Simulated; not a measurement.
## Cancellation of cutoff errors in Ga2AsP

Computed with an electronic-structure code, DFT PBEsol, scalar-relativistic, plane waves, PAW.

```xyz
4
Lattice="1.9651 1.1346 6.4173 -1.9651 1.1346 6.4173 0.0000 -2.2691 6.4173" Properties=species:S:1:pos:R:3 pbc="T T T"
Ga    0.0000    0.0000   19.2047
Ga    0.0000    0.0000    9.6739
P     0.0000    0.0000   12.0328
As    0.0000    0.0000    2.4052
```

The Γ-centred k-mesh is 12×12×12. The occupation rule is Gaussian smearing, 0.02 eV and the spin treatment is unpolarised.

A second cell has all atoms moved and the lattice slightly strained:

```yaml
crystal:
  lattice:
    - [1.98293, 1.27748, 6.49972]
    - [-1.89718, 1.27877, 6.47323]
    - [0.04399, -2.15098, 6.41483]
  atoms:
    - { symbol: Ga, position: [0.99846, 0.95261, 0.02427] }
    - { symbol: Ga, position: [0.51049, 0.54916, 0.43803] }
    - { symbol: P, position: [0.61810, 0.63091, 0.63334] }
    - { symbol: As, position: [0.11737, 0.12875, 0.12552] }
```

It ran on a 8×8×8 mesh, another than the first cell's, which shifts the difference by nearly the same amount at every cutoff. Both were run at several values of the cutoff; energies per atom at zero smearing, errors against the largest value (600 eV), which isn't proved converged itself.

```csv
cutoff,"error, first cell (meV)","error, second cell (meV)"
200 eV,5406.88,5407.64
250 eV,840.29,847.25
300 eV,87.28,86.26
350 eV,7.77,7.43
420 eV,0.98,0.98
```

Question: At the largest value the second cell lies 129.46 meV/atom above the first. What is the error of that difference at each value, and where does each quantity come within 1 meV/atom?

Answer: The error of the difference is the second cell's error less the first's:
| cutoff | difference (meV) | its error (meV) |
| --- | --- | --- |
| 200 eV | 130.22 | 0.76 |
| 250 eV | 136.42 | 6.96 |
| 300 eV | 128.44 | -1.02 |
| 350 eV | 129.13 | -0.33 |
| 420 eV | 129.46 | 0.00 |

The first cell's total energy stays within 1 meV/atom from 420 eV on, the difference from 350 eV on. Most of the error cancels, by a factor of about 121 in the median. A missing short wave mostly misdescribes the region near each nucleus, which both cells share; what doesn't cancel comes largely from the change of volume and bonding.

6 further runs of this set aren't shown.

Time and hardware: 12 timed runs behind this (PBEsol single point; inputs of 4 atoms) took 20 s to 2.9 min of wall time each (median 45 s), on one thread of Intel Xeon Platinum 8488C (Sapphire Rapids) or Intel Xeon at 2.5 GHz (Skylake/Cascade Lake). Launch command: `dft run input.yaml --threads 1 --pin off --max-ram 2560MiB --backend cpu --events-out ev --progress --plain --runs-dir out`. The hosts were shared, so the times are rough. The program was a development build.
